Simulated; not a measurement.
# What a strained AlP layer does to its nuclei

Cell: a COD entry, whose atoms a relaxation with PBE at fixed cell left in place.

```yaml
crystal:
  lattice:
    - [0.00000, 2.71000, 2.71000]
    - [2.71000, 0.00000, 2.71000]
    - [2.71000, 2.71000, 0.00000]
  atoms:
    - { symbol: Al, position: [0.00000, 0.00000, 0.00000] }
    - { symbol: P, position: [0.25000, 0.25000, 0.25000] }
```

Sites (sets of like atoms) are named by element and the number of their first atom in this list.

Method: Kohn–Sham DFT, PBE, plane waves and PAW, scalar-relativistic, 420 eV cutoff, Γ-centred 14×14×14 k-points, Fermi–Dirac smearing 0.02 eV.

The cell is stretched along z (the third Cartesian axis of the run's cell), x and y held, and the ions relax again each time.

```
strain along z (%)  Al: V along z (10²¹ V/m²)  P: V along z (10²¹ V/m²)
                -3                       0.27                     -0.34
                -2                       0.18                     -0.23
                -1                       0.09                     -0.12
                 0                       0.00                      0.00
                +1                      -0.09                      0.12
                +2                      -0.17                      0.25
                +3                          ?                         ?
```

Task: Estimate the row at +3 % from the others.

Result: Al: -0.25; P: 0.38. Worked for Al: a straight line through the other 6 rows has a slope of -0.088 × 10²¹ V/m² per per cent of strain and gives -0.26 at +3 %, against -0.25 from the run, so the response is nearly linear here. For Al-27 that is −0.31 MHz of C_Q per per cent. Worked for P: a straight line through the other 6 rows has a slope of 0.118 × 10²¹ V/m² per per cent of strain and gives 0.36 at +3 %, against 0.38 from the run, so the response is nearly linear here. Without strain Al and P sit on a cubic site without a gradient, so the whole gradient comes from the strain.

Timing: 7 timed runs behind this (inputs of 2 atoms) needed 7 to 17 s of wall time each (median 14 s), on one thread of Intel Xeon Platinum 8259CL (Skylake/Cascade Lake). Launch command: `dft run input.yaml --threads 1 --pin off --max-ram 3072MiB --backend cpu --events-out ev --progress --plain --runs-dir out`. The hosts were shared, so the times are rough. The program was a development build.
